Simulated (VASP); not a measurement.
The system is SmP.

```
Sm P
1.0
     0.00000    2.88000    2.88000
     2.88000    0.00000    2.88000
     2.88000    2.88000    0.00000
Sm P
1 1
Direct
  0.00000 0.00000 0.00000
  0.50000 0.50000 0.50000
```

Base run:

- Program: VASP 6.6.1
- Functional: LDA
- Potentials or basis: VASP PAW PBE potentials, release 64 (Sm, P)
- Cutoff: 520 eV
- k mesh: 10 × 10 × 10
- Occupations: fermi-dirac, width 0.08 eV
- Spin: collinear spin, typed start
- Starting moments: [5.0, 0.0] μB

Its results: band gap on the k mesh none (metal or under the smearing width); pressure -2.0 GPa; net moment 5.16 μB per cell; site moments Sm +5.17; P -0.13 μB.

The run is repeated on the same cell with these changes: functional from LDA to PBE; further incar settings from ALGO = Fast; EDIFF = 1e-08; NBANDS = 22 to ALGO = Fast; EDIFF = 1e-07; NBANDS = 22. What comes out?

Band gap on the k mesh none (metal or under the smearing width); pressure 3.2 GPa; net moment 5.13 μB per cell; site moments Sm +5.14; P -0.14 μB.

Caveats: the magnetic or orbital state may not be the lowest; spin-orbit coupling is left out, which moves the levels of the heavy elements; without U or exact exchange the f levels are misplaced, which can close gaps and shift moments and volumes; the PAW data sets were made with another functional, which shifts forces and pressure a little (some runs).

Of two timed runs behind this (inputs of 2 atoms), the shorter took 4.7 min of wall time and the longer 4.9 min, on one MPI rank of Intel Xeon 6975P-C (Granite Rapids). Of these: PBE single point, 4.7 min. Launch command: `mpirun -np 1 vasp_std > vasp.out`. The hosts were shared with other jobs, which can slow a run.
